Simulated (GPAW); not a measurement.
Here is a GPAW 26.7.0 calculation.

run.py

```python
from ase import Atoms
from ase.calculators.mixing import SumCalculator
from ase.filters import FrechetCellFilter
from ase.io import write
from ase.optimize import BFGS
from dftd3.ase import DFTD3
from gpaw import GPAW, PW, setup_paths

setup_paths.insert(0, '.')

atoms = Atoms(['C', 'C'],
              cell=[[2.4561701622, 0.0, 0.0],
                    [-1.2280850811, 2.1271057565, 0.0],
                    [0.0, 0.0, 8.52380336]],
              scaled_positions=[[0.6666666667, 0.3333333333, 0.0],
                                [0.3333333333, 0.6666666667, 0.0]],
              pbc=True)

calc = GPAW(mode=PW(800),
            xc='PBEsol',
            kpts={'size': (12, 12, 3), 'gamma': True},
            occupations={'name': 'fermi-dirac', 'width': 0.05},
            nbands=11,
            convergence={'density': 1e-05, 'forces': 0.0001},
            maxiter=150,
            txt='gpaw.txt')
atoms.calc = SumCalculator([calc, DFTD3(method='pbesol', damping='d3zero')])
opt = BFGS(FrechetCellFilter(atoms), trajectory='relax.traj', logfile='-')
done = opt.run(fmax=0.02, steps=60)
calc.write('gs.gpw')
write('result.traj', atoms)
print('Converged:', done)
print('Cell:', atoms.cell.cellpar().round(4))
print('Volume:', round(atoms.get_volume(), 4))
print(atoms.get_scaled_positions().round(5))
```

Potentials or basis: PAW data sets generated in the run's folder for this functional, pw.

The run is started by

```console
$ gpaw-setup -f PBEsol C
$ OMP_NUM_THREADS=1 python run.py
```

What does it give for the space group after relaxing (to 0.05 Å)?

P6/mmm (No. 191).

Estimate the relaxed volume.

9.24 Å³/atom.

Stress tensor (GPa, compression positive):
```
-0.19  0.00  0.00
 0.00 -0.19  0.00
 0.00  0.00 -0.02
```

Caveat: the real-space grid changes only in steps as the cell moves; the volume moved by over 15 % at a fixed basis, so the end points are rough.

Run time: the PBEsol+D3 cell relaxation behind this (2 atoms in its input) took 1.8 min of wall time on one thread of Intel Xeon 6975P-C (Granite Rapids). The host was shared, so the time is rough.
